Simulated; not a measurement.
Here is a calculation.

The input input.yaml:

```yaml
crystal:
  lattice:
    - [-5.1085, 3.97895, 2.47825]
    - [5.1085, -3.97895, 2.47825]
    - [5.1085, 3.97895, -2.47825]
  atoms:
    - { symbol: Si, position: [0.1434, 0.89817, 0.04157] }
    - { symbol: Si, position: [0.8566, 0.10183, 0.95843] }
    - { symbol: Si, position: [0.1434, 0.60183, 0.74523] }
    - { symbol: Si, position: [0.8566, 0.39817, 0.25477] }
    - { symbol: O, position: [0.90569, 0.90569, 0.0] }
    - { symbol: O, position: [0.90569, 0.40569, 0.5] }
    - { symbol: O, position: [0.0339, 0.70843, 0.82547] }
    - { symbol: O, position: [0.88296, 0.20843, 0.17453] }
    - { symbol: O, position: [0.12464, 0.7359, 0.23008] }
    - { symbol: O, position: [0.50582, 0.89456, 0.76992] }
    - { symbol: O, position: [0.12464, 0.39456, 0.88874] }
    - { symbol: O, position: [0.50582, 0.2359, 0.11126] }
hamiltonian:
  xc: pbe
  pseudopotentials: { kind: paw }
kpoints:
  mp_grid: { grid: [6, 6, 6] }
scf:
  occupations: { method: fermi_dirac, width: 0.05 }
basis:
  ecutwfc: "300 eV"
output:
  forces: true
  stress: true
  eigenvalues: true
```

Potentials or basis: built-in PAW.

Command:

```console
$ dft run input.yaml --threads 4 --pin off --max-ram 11264MiB --backend cpu --events-out ev --progress --plain --runs-dir out
```

**Question.** What does it give for the pressure?

**Answer.** 2.9 GPa.

**Question.** What does it give for the band gap on the k mesh?

**Answer.** 5.70 eV, indirect (least direct gap 5.97 eV).

Forces on the atoms (eV/Å):
```
Si   0.167 -0.107  0.034
Si  -0.167  0.107  0.034
Si  -0.167 -0.107  0.034
Si   0.167  0.107  0.034
O    0.000  0.000  0.100
O    0.000  0.000  0.100
O    0.000 -0.370 -0.154
O    0.000  0.370 -0.154
O    0.148  0.122 -0.007
O   -0.148 -0.122 -0.007
O   -0.148  0.122 -0.007
O    0.148 -0.122 -0.007
```

Caveat: the pressure holds a Pulay correction of +17.4 GPa for the finite cutoff; the cutoff lies under the one recommended for these potentials. A k mesh can miss the band edges.

Time and hardware: the PBE single point behind this (12 atoms in its input) took 5 s of wall time on 4 threads of Arm Neoverse V2, with a peak memory of 0.49 GiB. The host was shared, so the time is rough. The program was a development build.
